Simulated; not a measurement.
Geometry optimisation: input, command and trajectory.

```yaml
crystal:
  lattice:
    - [3.854519039, 0.0, 0.0]
    - [-1.9272595195, 3.3381114071, 0.0]
    - [0.0, 0.0, 4.8793839464]
  atoms:
    - { symbol: Ca, position: [0.0, 0.0, 0.0] }
    - { symbol: Si, position: [0.3333333333, 0.6666666667, 0.4134678868] }
    - { symbol: Si, position: [0.6666666667, 0.3333333333, 0.5865321132] }
basis:
  ecutwfc: 420
kpoints:
  mp_grid: { grid: [12, 12, 10] }
hamiltonian:
  xc: pbe
scf:
  occupations: { method: gaussian, width: 0.1 }
output:
  forces: true
  stress: true
  eigenvalues: true
relax:
  adjacent_minimum: "off"
  f_tol: 0.01
  max_steps: 30
  cell: { stress_tol: 0.1, fix: [volume] }
```

```bash
dft run input.yaml --threads 1 --pin off --max-ram 2560MiB --backend cpu --events-out ev --progress --plain --runs-dir out
```

The calculation used an electronic-structure code, DFT PBE, scalar-relativistic, plane waves, PAW.

The volume is held at 0.97 times that of the relaxed cell.

Of 4 frames 3 are shown, positions in Å and forces in eV/Å; the SCF threshold varies from step to step. Steps run on the plane waves of an earlier cell, with a Pulay correction in the pressure. The basis is chosen afresh for the last frame, the zero of the energies, and at times for earlier ones too; energy and pressure step there, also at an unchanged geometry.

```xyz
3
Lattice="3.8545 0.0000 0.0000 -1.9273 3.3381 0.0000 0.0000 0.0000 4.8794" Properties=species:S:1:pos:R:3:forces:R:3 pbc="T T T" step=1 free_energy_over_end_meV_per_atom=0.64 pressure_GPa=2.09
Ca    0.0000    0.0000    0.0000    0.0000    0.0000    0.0000
Si    0.0000    2.2254    2.0175    0.0000    0.0000   -0.0270
Si    1.9273    1.1127    2.8619    0.0000    0.0000    0.0270
3
Lattice="3.8692 0.0000 0.0000 -1.9346 3.3508 0.0000 0.0000 0.0000 4.8426" Properties=species:S:1:pos:R:3:forces:R:3 pbc="T T T" step=2 free_energy_over_end_meV_per_atom=0.04 pressure_GPa=1.84
Ca    0.0000    0.0000    0.0000    0.0000    0.0000    0.0000
Si    0.0000    2.2339    2.0032    0.0000    0.0000   -0.0130
Si    1.9346    1.1169    2.8393    0.0000    0.0000    0.0130
3
Lattice="3.8736 0.0000 0.0000 -1.9368 3.3546 0.0000 0.0000 0.0000 4.8315" Properties=species:S:1:pos:R:3:forces:R:3 pbc="T T T" step=4 free_energy_over_end_meV_per_atom=0.00 pressure_GPa=1.76
Ca    0.0000    0.0000    0.0000    0.0000    0.0000    0.0000
Si    0.0000    2.2364    1.9981    0.0000    0.0000   -0.0002
Si    1.9368    1.1182    2.8334    0.0000    0.0000    0.0002
```

Time: 23 s on 1 thread of Intel(R) Xeon(R) Platinum 8375C CPU @ 2.90GHz (Ice Lake), on a shared host, peak memory 0.48 GiB.